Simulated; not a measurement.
Cd$_{7}$Te$_{8}$: nudged elastic band, vacancy jump

Theory: DFT PBEsol, scalar-relativistic, plane waves, PAW. The runs took a 420 eV cutoff, a Γ-centred 4×4×4 mesh and Gaussian smearing (0.05 eV). Spin–orbit coupling is left out, which matters for the heavy elements here. No spin polarisation.

5 inner image(s), climbing immediate, force tolerance 0.05 eV/Å, at most 60 iterations, fixed cell. The cell carries a charge of -2 e on a uniform background, with no finite-size correction, so the barrier is rough in so small a cell.

It took 40 min on 4 threads of Arm Neoverse N1 (shared host), peak memory 8.9 GiB.

Command:
```bash
dft run input.yaml --threads 4 --pin off --max-ram 9216MiB --backend cpu --events-out ev --progress --plain --runs-dir out
```

Input:
```yaml
crystal:
  lattice:
    - [0.0, 6.4893430479, -6.4893430479]
    - [6.4893430479, 6.4893430479, 0.0]
    - [6.4893430479, 0.0, -6.4893430479]
  atoms:
    - { symbol: Cd, position: [0.014391976, 0.485608024, 0.514391976] }
    - { symbol: Cd, position: [0.485608024, 0.014391976, 0.514391976] }
    - { symbol: Cd, position: [0.485608024, 0.485608024, 0.514391976] }
    - { symbol: Cd, position: [0.014391976, 0.014391976, 0.985608024] }
    - { symbol: Cd, position: [0.014391976, 0.485608024, 0.985608024] }
    - { symbol: Cd, position: [0.485608024, 0.014391976, 0.985608024] }
    - { symbol: Cd, position: [0.5, 0.5, 1.0] }
    - { symbol: Te, position: [0.1152882465, 0.1152882465, 0.1541352605] }
    - { symbol: Te, position: [0.1204499724, 0.6265166759, 0.1265166759] }
    - { symbol: Te, position: [0.6265166759, 0.1204499724, 0.1265166759] }
    - { symbol: Te, position: [0.6265166759, 0.6265166759, 0.1265166759] }
    - { symbol: Te, position: [0.1152882465, 0.1152882465, 0.6152882465] }
    - { symbol: Te, position: [0.1152882465, 0.6541352605, 0.6152882465] }
    - { symbol: Te, position: [0.6541352605, 0.1152882465, 0.6152882465] }
    - { symbol: Te, position: [0.6265166759, 0.6265166759, 0.6204499724] }
total_charge: -2
basis:
  ecutwfc: 420
kpoints:
  mp_grid: { grid: [4, 4, 4] }
hamiltonian:
  xc: pbesol
scf:
  occupations: { method: gaussian, width: 0.05 }
output:
  forces: true
neb:
  images: 5
  f_tol: 0.05
  max_iterations: 60
  order_check: false
  final_atoms:
    - { symbol: Cd, position: [0.0143918386, -0.0143918386, 0.5143918386] }
    - { symbol: Cd, position: [0.4856081614, -0.0143918386, 0.5143918386] }
    - { symbol: Cd, position: [0.4856081614, 0.5143918386, 0.5143918386] }
    - { symbol: Cd, position: [0.0143918386, -0.0143918386, 0.9856081614] }
    - { symbol: Cd, position: [0.0143918386, 0.5143918386, 0.9856081614] }
    - { symbol: Cd, position: [0.5, 0.0, 1.0] }
    - { symbol: Cd, position: [0.4856081614, 0.5143918386, 0.9856081614] }
    - { symbol: Te, position: [0.1204501709, 0.1265166097, 0.1265166097] }
    - { symbol: Te, position: [0.1152884272, 0.6152884272, 0.1541347183] }
    - { symbol: Te, position: [0.6265166097, 0.1265166097, 0.1265166097] }
    - { symbol: Te, position: [0.6265166097, 0.6204501709, 0.1265166097] }
    - { symbol: Te, position: [0.1152884272, 0.1541347183, 0.6152884272] }
    - { symbol: Te, position: [0.1152884272, 0.6152884272, 0.6152884272] }
    - { symbol: Te, position: [0.6265166097, 0.1265166097, 0.6204501709] }
    - { symbol: Te, position: [0.6541347183, 0.6152884272, 0.6152884272] }
  climbing: immediate
```

Output (its end):
```
...
SCF iter   1: F=—  HF=-112490.246097 eV  |F-HF|=—  |Δ(HF+E_count)|=         —  Δρ=1.12e-2  dr2=8.24e-1  ethr=3.00e-4  ⟨swp⟩=2.7  Hψ=25296  notcnv=0
preconditioner: auto → Resta (q_TF=auto, 2.426 Å⁻¹)  ε∞=3.9  [insulator: Δε(μ)=0.303 eV  Ē_g=10.865 eV  σ=0.050 eV  W_gap=1.00  n_scr=136 (ndim 8)  ℏωp=18.4 eV  f_vac=0.170  D(μ)=0.00/eV (n_scr^D=0)  ε∞_Penn≈3.9]
SCF iter   2: F=—  HF=-112489.999801 eV  |F-HF|=—  |Δ(HF+E_count)|=   2.46e-1  Δρ=4.39e-3  dr2=1.53e-1  ethr=3.00e-4  ⟨swp⟩=3.5  Hψ=11539  notcnv=0  defer=1
SCF iter   3: F=—  HF=-112489.956392 eV  |F-HF|=—  |Δ(HF+E_count)|=   4.34e-2  Δρ=1.17e-3  dr2=1.38e-2  ethr=5.68e-5  ⟨swp⟩=2.4  Hψ=10725  notcnv=0  defer=292
SCF iter   4: F=—  HF=-112489.954213 eV  |F-HF|=—  |Δ(HF+E_count)|=   2.18e-3  Δρ=4.14e-4  dr2=1.37e-3  ethr=5.12e-6  ⟨swp⟩=2.0  Hψ=8338  notcnv=0  defer=294
SCF iter   5: F=—  HF=-112489.954130 eV  |F-HF|=—  |Δ(HF+E_count)|=   8.31e-5  Δρ=1.88e-4  dr2=2.30e-4  ethr=5.09e-7  ⟨swp⟩=2.0  Hψ=9995  notcnv=0  defer=294
SCF iter   6: F=—  HF=-112489.954152 eV  |F-HF|=—  |Δ(HF+E_count)|=   2.14e-5  Δρ=5.40e-5  dr2=2.35e-5  ethr=8.53e-8  ⟨swp⟩=2.0  Hψ=9995  notcnv=0  defer=294
SCF iter   7: F=—  HF=-112489.954412 eV  |F-HF|=—  |Δ(HF+E_count)|=   2.60e-4  Δρ=1.23e-5  dr2=1.40e-6  ethr=8.71e-9  ⟨swp⟩=2.0  Hψ=7568  notcnv=0  defer=294
SCF iter   8: F=—  HF=-112489.954413 eV  |F-HF|=—  |Δ(HF+E_count)|=   1.67e-6  Δρ=4.88e-6  dr2=1.67e-7  ethr=5.19e-10  ⟨swp⟩=2.0  Hψ=8288  notcnv=0  defer=294
```

The calculation hadn't finished when its time ran out.

Last band, not converged:

```csv
image,s (Å),ΔE (eV)
0,0.000,0.000
1,0.753,3.214
2,1.507,29.298
3,2.260,82.939
4,3.014,29.298
5,3.767,3.214
6,4.521,0.000
```

Highest image over the start 82.939 eV, over the end 82.939 eV. The order of the saddle wasn't checked, and a path that keeps a symmetry can read too high.

By iteration:

```tsv
iteration	largest band force component (eV/Å)	highest image (eV)
1	397.093	82.939
```

Images of the last band (Å, true forces in eV/Å):

```xyz
15
Lattice="0.000 6.489 -6.489 6.489 6.489 0.000 6.489 0.000 -6.489" Properties=species:S:1:pos:R:3:forces:R:3 pbc="T T T" image=0 dE_eV=0.0000
Cd    6.489    3.245   -3.431    0.000    0.000    0.014
Cd    3.431    3.245   -6.489   -0.014    0.000    0.000
Cd    6.489    6.303   -6.489    0.000    0.014    0.000
Cd    6.489    0.187   -6.489    0.000   -0.014    0.000
Cd    9.547    3.245   -6.489    0.014    0.000    0.000
Cd    6.489    3.245   -9.547    0.000    0.000   -0.014
Cd    9.734    6.489   -9.734    0.000    0.000    0.000
Te    1.748    1.496   -1.748    0.001   -0.001   -0.001
Te    4.887    4.847   -1.603   -0.001    0.001   -0.001
Te    1.603    4.847   -4.887    0.001    0.001    0.001
Te    4.887    8.131   -4.887   -0.001   -0.001    0.001
Te    4.741    1.496   -4.741   -0.001   -0.001    0.001
Te    8.238    4.993   -4.741    0.001    0.001    0.001
Te    4.741    4.993   -8.238   -0.001    0.001   -0.001
Te    8.092    8.131   -8.092    0.001   -0.001   -0.001
15
Lattice="0.000 6.489 -6.489 6.489 6.489 0.000 6.489 0.000 -6.489" Properties=species:S:1:pos:R:3:forces:R:3 pbc="T T T" image=1 dE_eV=3.2136
Cd    5.949    2.704   -3.431    7.783    7.783    7.971
Cd    3.400    3.214   -6.489   -0.104    0.368   -0.225
Cd    6.520    6.334   -6.489    0.114   -0.220    0.175
Cd    6.458    0.156   -6.489    0.368   -0.104   -0.225
Cd    9.578    3.276   -6.489   -0.220    0.114    0.175
Cd    6.489    3.245   -9.578   -0.039   -0.039    0.061
Cd    9.734    6.489   -9.703    0.025    0.025   -0.112
Te    1.731    1.514   -1.724   -0.035   -0.069   -0.001
Te    4.904    4.830   -1.627    0.002   -0.155   -0.064
Te    1.609    4.854   -4.887   -0.009   -0.009    0.029
Te    4.880    8.125   -4.887    0.001    0.001    0.003
Te    4.783    1.538   -4.741   -7.353   -7.353   -7.802
Te    8.196    4.951   -4.741   -0.309   -0.309    0.080
Te    4.759    4.975   -8.213   -0.069   -0.035   -0.001
Te    8.074    8.149   -8.116   -0.155    0.002   -0.064
15
Lattice="0.000 6.489 -6.489 6.489 6.489 0.000 6.489 0.000 -6.489" Properties=species:S:1:pos:R:3:forces:R:3 pbc="T T T" image=2 dE_eV=29.2979
Cd    5.408    2.163   -3.431   43.985   43.985   97.575
Cd    3.369    3.182   -6.489   -0.309    0.609   -0.479
Cd    6.552    6.365   -6.489    0.235   -0.335    0.303
Cd    6.427    0.125   -6.489    0.609   -0.309   -0.479
Cd    9.609    3.307   -6.489   -0.335    0.235    0.303
Cd    6.489    3.245   -9.609   -0.067   -0.067    0.081
Cd    9.734    6.489   -9.672    0.046    0.046   -0.114
Te    1.713    1.532   -1.700   -0.093   -0.120    0.024
Te    4.922    4.812   -1.651   -0.018   -0.314   -0.144
Te    1.616    4.860   -4.887   -0.016   -0.016    0.047
Te    4.874    8.118   -4.887    0.001    0.001    0.006
Te    4.825    1.580   -4.741  -43.566  -43.566  -96.873
Te    8.154    4.909   -4.741   -0.039   -0.039   -0.130
Te    4.776    4.958   -8.189   -0.120   -0.093    0.024
Te    8.057    8.167   -8.141   -0.314   -0.018   -0.144
15
Lattice="0.000 6.489 -6.489 6.489 6.489 0.000 6.489 0.000 -6.489" Properties=species:S:1:pos:R:3:forces:R:3 pbc="T T T" image=3 dE_eV=82.9393
Cd    4.867    1.622   -3.431    0.000    0.000  397.093
Cd    3.338    3.151   -6.489   -0.604    0.604   -0.738
Cd    6.583    6.396   -6.489    0.305   -0.305    0.316
Cd    6.396    0.093   -6.489    0.604   -0.604   -0.738
Cd    9.641    3.338   -6.489   -0.305    0.305    0.316
Cd    6.489    3.245   -9.641   -0.071   -0.071    0.022
Cd    9.734    6.489   -9.641    0.071    0.071    0.022
Te    1.695    1.549   -1.676    0.016   -0.072    0.006
Te    4.940    4.794   -1.676    0.072   -0.016    0.006
Te    1.622    4.867   -4.887    0.000    0.000    0.055
Te    4.867    8.112   -4.887    0.000    0.000    0.009
Te    4.867    1.622   -4.741    0.000    0.000 -396.227
Te    8.112    4.867   -4.741    0.000    0.000   -0.152
Te    4.794    4.940   -8.165   -0.072    0.016    0.006
Te    8.039    8.185   -8.165   -0.016    0.072    0.006
15
Lattice="0.000 6.489 -6.489 6.489 6.489 0.000 6.489 0.000 -6.489" Properties=species:S:1:pos:R:3:forces:R:3 pbc="T T T" image=4 dE_eV=29.2979
Cd    4.326    1.082   -3.431  -43.985  -43.985   97.575
Cd    3.307    3.120   -6.489   -0.609    0.309   -0.479
Cd    6.614    6.427   -6.489    0.335   -0.235    0.303
Cd    6.365    0.062   -6.489    0.309   -0.609   -0.479
Cd    9.672    3.369   -6.489   -0.235    0.335    0.303
Cd    6.489    3.245   -9.672   -0.046   -0.046   -0.114
Cd    9.734    6.489   -9.609    0.067    0.067    0.081
Te    1.677    1.567   -1.651    0.314    0.018   -0.144
Te    4.958    4.776   -1.700    0.120    0.093    0.024
Te    1.629    4.874   -4.887    0.016    0.016    0.047
Te    4.860    8.105   -4.887   -0.001   -0.001    0.006
Te    4.909    1.664   -4.741   43.566   43.566  -96.873
Te    8.070    4.825   -4.741    0.039    0.039   -0.130
Te    4.812    4.922   -8.141    0.018    0.314   -0.144
Te    8.021    8.202   -8.189    0.093    0.120    0.024
15
Lattice="0.000 6.489 -6.489 6.489 6.489 0.000 6.489 0.000 -6.489" Properties=species:S:1:pos:R:3:forces:R:3 pbc="T T T" image=5 dE_eV=3.2136
Cd    3.785    0.541   -3.431   -7.783   -7.783    7.971
Cd    3.276    3.089   -6.489   -0.368    0.104   -0.225
Cd    6.645    6.458   -6.489    0.220   -0.114    0.175
Cd    6.334    0.031   -6.489    0.104   -0.368   -0.225
Cd    9.703    3.400   -6.489   -0.114    0.220    0.175
Cd    6.489    3.245   -9.703   -0.025   -0.025   -0.112
Cd    9.734    6.489   -9.578    0.039    0.039    0.061
Te    1.660    1.585   -1.627    0.155   -0.002   -0.064
Te    4.975    4.759   -1.724    0.069    0.035   -0.001
Te    1.635    4.880   -4.887    0.009    0.009    0.029
Te    4.854    8.099   -4.887   -0.001   -0.001    0.003
Te    4.951    1.706   -4.741    7.353    7.353   -7.802
Te    8.028    4.783   -4.741    0.309    0.309    0.080
Te    4.830    4.904   -8.116   -0.002    0.155   -0.064
Te    8.003    8.220   -8.213    0.035    0.069   -0.001
15
Lattice="0.000 6.489 -6.489 6.489 6.489 0.000 6.489 0.000 -6.489" Properties=species:S:1:pos:R:3:forces:R:3 pbc="T T T" image=6 dE_eV=0.0000
Cd    3.245    0.000   -3.431    0.000    0.000    0.014
Cd    3.245    3.058   -6.489    0.000    0.014    0.000
Cd    6.676    6.489   -6.489   -0.014    0.000    0.000
Cd    6.303    0.000   -6.489    0.014    0.000    0.000
Cd    9.734    3.431   -6.489    0.000   -0.014    0.000
Cd    6.489    3.245   -9.734    0.000    0.000    0.000
Cd    9.734    6.489   -9.547    0.000    0.000   -0.014
Te    1.642    1.603   -1.603   -0.001    0.001   -0.001
Te    4.993    4.741   -1.748    0.001   -0.001   -0.001
Te    1.642    4.887   -4.887   -0.001   -0.001    0.001
Te    4.847    8.092   -4.887    0.001    0.001    0.001
Te    4.993    1.748   -4.741    0.001    0.001    0.001
Te    7.986    4.741   -4.741   -0.001   -0.001    0.001
Te    4.847    4.887   -8.092    0.001   -0.001   -0.001
Te    7.986    8.238   -8.238   -0.001    0.001   -0.001
```